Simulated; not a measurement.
Runs of the program on Gd2CCl2. The structure is trigonal, space group P-3m1 (No. 164). Conventional cell: a = 3.763 Å, b = 3.763 Å, c = 9.459 Å, α = 90.00°, β = 90.00°, γ = 120.00°. Gd (site symmetry 3m) is surrounded by 3 C at 2.57 Å and 3 Cl at 2.81 Å. Cl (site symmetry 3m) has 3 Gd at 2.81 Å as nearest neighbours. C (site symmetry -3m) is surrounded by 6 Gd at 2.57 Å.

```tsv
level	U	hubbard projectors	double counting	gap on the mesh (eV)	pressure (GPa)	moment (μB)	relaxed volume (Å³/atom)
PBEsol+U	Gd f U = 2 eV	ortho-atomic (the default)	fll (the default)	(b)	0.0	14.00	23.11
PBEsol+U	Gd f U = 6 eV	ortho-atomic (the default)	fll (the default)	0.39	0.0	14.00	23.20
PBEsol+U	Gd f U = 1 eV	ortho-atomic (the default)	fll (the default)	0.37	0.0	14.00	(a)
PBEsol+U	Gd f U = 5 eV	ortho-atomic (the default)	fll (the default)	0.39	0.0	14.00	23.18
PBEsol	-	-	-	0.37	0.0	14.00	23.06
```

Alike in all rows: task relaxation of cell and atoms; potentials or basis built-in PAW; spin collinear, ferromagnetic start; cell relaxed; k mesh 8 × 8 × 3; cutoff (eV) 420; smearing fermi-dirac 0.05 eV.

Task: Estimate the missing entries.

Result: (a) 23.08; (b) 0.38.

Caveats: odd divisions of the mesh miss points on the zone boundary, where band edges often lie, so the gap on the mesh can be too wide; the plane-wave basis is chosen anew once the cell has moved, so the energies of steps on either side of that aren't comparable; spin-orbit coupling is left out, which moves the levels of the heavy elements; this functional lacks dispersion, which binds the layers, so the pressure and a relaxed spacing across them are unreliable; the PAW data sets come from PBE, with cores solved anew for the run's functional, which leaves a small shift of forces and pressure; the magnetic or orbital state may not be the lowest (some runs); without U or exact exchange the f levels are misplaced, which can shift volumes (some runs).

A k mesh can miss the band edges, and the runs leave out spin-orbit coupling on Gd.

Not every run made on this cell is shown here.

Wall time of the runs with 5 atoms in the input: PBEsol cell relaxation, 76 s on 2 threads of Arm Neoverse V2; PBEsol+U cell relaxation (4 runs), 2 to 2.4 min each on 2 threads of AMD EPYC 7R43 (Zen 3). Launch command: `dft run input.yaml --threads 2 --pin off --max-ram 5632MiB --backend cpu --events-out ev --progress --plain --runs-dir out`. This isn't a like-for-like benchmark. The hosts were shared, and the program was a development build.
